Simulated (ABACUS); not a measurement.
TiSe:

```
Se Ti
1.0
     3.55900    0.00000    0.00000
    -1.77950    3.08218    0.00000
     0.00000    0.00000    6.22000
Se Ti
2 2
Direct
  0.66667 0.33333 0.75000
  0.33333 0.66667 0.25000
  0.00000 0.00000 0.50000
  0.00000 0.00000 0.00000
```

| Property | Result |
| --- | --- |
| Program | ABACUS 3.10.1 |
| Task | single point |
| Functional | PBE |
| Potentials or basis | PseudoDojo NC SR 0.4.1 PBE standard |
| Cutoff | 1184 eV |
| Density cutoff | 4735 eV |
| Basis | plane waves |
| k mesh | 9 × 9 × 5 |
| Occupations | fermi-dirac, width 0.05 eV |
| Spin | no spin polarisation |

On this cell: pressure 4.6 GPa; largest force under 0.003 eV/Å; band gap on the k mesh none (metal or under the smearing width).

The same run follows on a disturbed copy (atoms moved at random, drawn with an rms of 0.05 Å):

```
Se Ti
1.0
     3.55900    0.00000    0.00000
    -1.77950    3.08218    0.00000
     0.00000    0.00000    6.22000
Se Ti
2 2
Cartesian
  1.7339 1.0438 4.6463
  0.0132 2.0339 1.5431
  0.0049 -0.0145 3.1325
  -0.0560 0.0188 -0.0079
```

**Question.** What does the disturbed cell give?

**Answer.** The energy (extrapolated to zero smearing) moves by +7.6 meV/atom; pressure 4.8 GPa; largest force 0.477 eV/Å; band gap on the k mesh none (metal or under the smearing width).

Forces in eV/Å, atoms in the order of the input:
```
Se   0.228 -0.155  0.217
Se  -0.317  0.191  0.122
Ti  -0.255  0.147 -0.376
Ti   0.343 -0.183  0.037
```

Stress tensor (GPa, compression positive):
```
 0.82  0.99  0.10
 0.99  2.07 -0.06
 0.10 -0.06 11.50
```

Caveats: there are fewer bands than atomic start orbitals, so a level may be missed at k points of high symmetry.

Of two timed runs behind this (PBE single point; inputs of 4 atoms), the shorter took 30 s of wall time and the longer 3 min, on 4 MPI ranks of Intel Xeon Platinum 8488C (Sapphire Rapids). Launch command: `OMP_NUM_THREADS=1 mpirun -np 4 abacus > log`. The hosts were shared with other jobs.
